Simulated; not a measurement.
# YCuTe2: the cost of one run

Computed with an electronic-structure code (reference: DFT, HSE06, plane waves, PAW, unless a step's input says otherwise).

1 further run of the same task is left out (it didn't finish). Runs told in other sessions of the task aren't counted.

## 1. The starting structure

Symmetry: P3m1, No. 156, trigonal system. Conventional cell: a = 4.348 Å, b = 4.348 Å, c = 6.895 Å, α = 90.00°, β = 90.00°, γ = 120.00°. Around Y (site symmetry 3m) lie 6 Te at 3.03 to 3.15 Å. Around Cu (site symmetry 3m) lie 4 Te at 2.60 to 2.61 Å. Te (site symmetry 3m) has 1 Cu at 2.61 Å and 3 Y at 3.03 Å in its first shell of neighbours. Te (site symmetry 3m) has 3 Cu at 2.60 Å and 3 Y at 3.15 Å in its first shell of neighbours.

As a file:

```xyz
4
Lattice="4.3475 0.0000 0.0000 -2.1738 3.7651 0.0000 0.0000 0.0000 6.8952" Properties=species:S:1:pos:R:3 pbc="T T T"
Y     0.0000    0.0000    6.8268
Cu    0.0000    2.5100    2.5180
Te    0.0000    2.5100    5.1324
Te    2.1738    1.2550    1.8368
```

## 2. The reference run

The input, input.yaml:

```yaml
crystal:
  lattice:
    - [4.3475071762, 0.0, 0.0]
    - [-2.1737535881, 3.7650516577, 0.0]
    - [0.0, 0.0, 6.895189363]
  atoms:
    - { symbol: "Y", position: [0.0, 0.0, 0.9900881415] }
    - { symbol: Cu, position: [0.3333333333, 0.6666666667, 0.3651798565] }
    - { symbol: Te, position: [0.3333333333, 0.6666666667, 0.7443467902] }
    - { symbol: Te, position: [0.6666666667, 0.3333333333, 0.2663852118] }
kpoints:
  mp_grid: { grid: [6, 6, 2] }
hamiltonian:
  xc: hse06
scf:
  occupations: { method: fixed }
  n_extra_bands: 5
output:
  forces: true
  stress: true
  eigenvalues: true
```

Command:

```console
dft run input.yaml --threads 4 --pin off --max-ram 4608MiB --backend cpu --events-out ev --progress --plain --runs-dir out
```

What time and memory should one allow on 4 threads of Intel Xeon at 2.50GHz (Skylake/Cascade Lake), shared host?

About 2.3 min, with a peak of 2.3 GiB.
